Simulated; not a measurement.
## TaRu: a fit and a missing row

TaRu, Pm-3m, a = 3.155 Å. The structure is a COD entry; whether it is the stable form wasn't checked. The program: r2SCAN, PAW, 500 eV, Γ-centred 14×14×14 mesh on 2 atoms, Gaussian smearing 0.10 eV; no spin polarisation. Symmetry fixes shape and atoms, so the cell is only scaled; pressure is positive in compression.

```tsv
V (Å³/atom)	P (GPa)
13.816	44.52
14.287	30.68
14.758	18.79
15.229	8.64
15.700	-0.02
16.171	?
16.642	-13.78
17.270	-20.82
```

Take V0 = 15.700 Å³/atom, count pressures from its P0 = -0.02 GPa, fit the third-order Birch–Murnaghan form to the other rows, and predict the missing pressure.

With the Eulerian strain f = ½[(V0/V)^(2/3) − 1] and y = (P − P0)/[3f(1 + 2f)^(5/2)], the form is the line y = B0 + 1.5 B0 (B0′ − 4) f. Rows (f, y): 0.04448, 269.7; 0.03245, 269.5; 0.02106, 268.5; 0.01026, 267.4; -0.01905, 265.3; -0.03078, 264.0. Means f = 0.009737, y = 267.40; Σ(Δf)² = 0.004322, ΣΔfΔy = 0.3383; the slope is their ratio. y = 266.6 + 78.27 f GPa, so B0 = 266.6 GPa and B0′ = 4 + 2 × (78.27)/(3 × 266.6) = 4.20. At V = 16.171, f = -0.00976, y = 265.84 and P = -7.43 GPa. The run gave -7.44 GPa, so the fit is 0.01 GPa too high, within the rms miss on the fitted rows (0.03 GPa).

Spin–orbit coupling is left out, which can shift energies with elements as heavy as these.

Wall times with 2 atoms in the input, where recorded: r2SCAN single point (7 runs), 7.3 to 9.7 s each; r2SCAN cell relaxation, 45 s. They ran on one thread of Arm Neoverse V2 or Intel Xeon Platinum 8259CL (Skylake/Cascade Lake). The times give a sense of scale, and aren't a controlled comparison. The hosts were shared, so the times are rough. The program was a development build.
